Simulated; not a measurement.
Crystal: ScF3.

```xyz
4
Lattice="4.0125 0.0000 0.0000 0.0000 4.0125 0.0000 0.0000 0.0000 4.0125" Properties=species:S:1:pos:R:3 pbc="T T T"
Sc    0.0000    0.0000    0.0000
F     0.0000    0.0000    2.0062
F     0.0000    2.0062    0.0000
F     2.0062    0.0000    0.0000
```

Base run:

- Program: an electronic-structure code
- Functional: PBEsol
- Potentials or basis: all-electron LAPW, scalar-relativistic
- Cutoff: 355 eV
- Density cutoff: 1421 eV
- Basis error allowed: 0.002 eV/atom
- k mesh: 7 × 7 × 7
- Occupations: fermi-dirac, width 0.05 eV
- Spin: no spin polarisation
- Hubbard terms: Sc d U = 6 eV

Its results: band gap on the k mesh 7.67 eV, indirect (least direct gap 8.22 eV); pressure 5.4 GPa.

Question: The run is repeated on the same cell with these changes: hubbard terms from Sc d U = 6 eV to Sc d U = 2 eV. What comes out?

Answer: Band gap on the k mesh 6.78 eV, indirect (least direct gap 7.30 eV); pressure 2.1 GPa.

Caveats: U is the effective U less J, on atomic orbitals that reach past the spheres; an odd mesh through Γ misses points on the zone boundary, where band edges often lie.

Not every run made on this cell is shown here.

Time and hardware: of two timed runs behind this (inputs of 4 atoms), the shorter needed 19 s of wall time and the longer 20 s, on 2 threads of Intel Xeon at 2.5 GHz (Skylake/Cascade Lake). The hosts were shared, and the program was a development build.
